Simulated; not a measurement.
Calculated ¹²⁷I nuclear quadrupole resonance for SnI₄

Cell: a Materials Project structure (computed, not necessarily an observed phase), taken as it stands.

Space group Pa-3 (No. 205); a = 12.6159 Å.

| site | Wyckoff | site symmetry | x | y | z |
| --- | --- | --- | --- | --- | --- |
| Sn | 8c | .3. | 0.1317 | 0.1317 | 0.1317 |
| I9 | 8c | .3. | 0.2546 | 0.2546 | 0.2546 |
| I17 | 24d | 1 | 0.0134 | 0.0041 | 0.2552 |

One atom of each set is listed.

Computed with an electronic-structure code: DFT, PBE, plane waves and PAW, scalar-relativistic, 420 eV cutoff, Γ-centred 3×3×3 k-points, Fermi–Dirac smearing 0.02 eV.

¹²⁷I: I = 5/2, Q = -688.2 mb (year-2017 value). Static lattice, zero field.

(1) At which frequencies do the ¹²⁷I NQR lines lie?

## Answers

(1) For I = 5/2 and η = 0 the lines are 3|C_Q|/20 and twice that; η pulls their ratio below 2.

```
site  atoms  V_zz (10²¹ V/m²)  C_Q (MHz)     η  line frequencies (MHz)
  I9      8              86.5      -1439  0.00            215.9, 431.8
 I17     24              84.5      -1406  0.01            211.0, 421.9
```

An axis of threefold or higher order runs through I9, so V_zz lies along it and η is zero. At I17 V_zz points along its bond to Sn (within 1°).

Without spin–orbit coupling the gradients at and beside I can be off by some per cent, at some sites by more.

Hardware: 4 threads of Arm Neoverse V1 (aarch64; 8 cores open to the job, memory cap 8.0 GiB, no GPU), a shared host with a load of 0.5 a core. Wall time 2.5 min, CPU time 9.5 min, peak memory 6.4 GiB.
